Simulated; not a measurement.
# Which way does GaAs + InP ⇌ GaP + InAs run?

Plane-wave DFT with scalar-relativistic PAW potentials, cutoff 500 eV, Γ-centred meshes chosen by cell and gap, Gaussian smearing with energies taken to zero width. Every cell was relaxed (cell and atoms) in a run of its own, within the symmetry of its start. Functional: r2SCAN.

Total energies hold large constants for each element; a whole number of eV per atom of each element is taken off below, which cancels in a balanced reaction.

| compound | lowest structure computed | structures tried | V (Å³/atom) | gap on mesh (eV) | E (eV per formula unit, common shift removed) |
| --- | --- | --- | --- | --- | --- |
| GaAs | F-43m | 3 | 22.74 | 0.96 | -0.7544 |
| InP | F-43m | 5 | 25.77 | 1.03 | -0.7380 |
| GaP | F-43m | 3 | 20.25 | 1.90 | -1.4829 |
| InAs | F-43m | 4 | 28.47 | 0.09 | -0.1789 |

Problem. Work out the reaction energy at 0 K.

Solution. ΔE = E(GaP) + E(InAs) − E(GaAs) − E(InP) = -0.169 eV, or -16 kJ per mole of reaction (-42 meV/atom). The right side is lower: Ga takes P and In takes As. All four are computed as solids; where they are solids at ordinary conditions entropy changes little. A lower structure that wasn't tried would shift the value, and mixed crystals may lie lower than either side.

Cost: 4 timed runs behind this (r2SCAN cell relaxation; inputs of 2 atoms) took 3.3 to 8.9 s of wall time each, on 1 to 8 threads of various AMD EPYC and Intel Xeon processors. Launch command of the longest: `dft run input.yaml --threads 1 --pin off --max-ram 2560MiB --backend cpu --events-out ev --progress --plain --runs-dir out`. The hosts were shared with other jobs. The program was a development build.
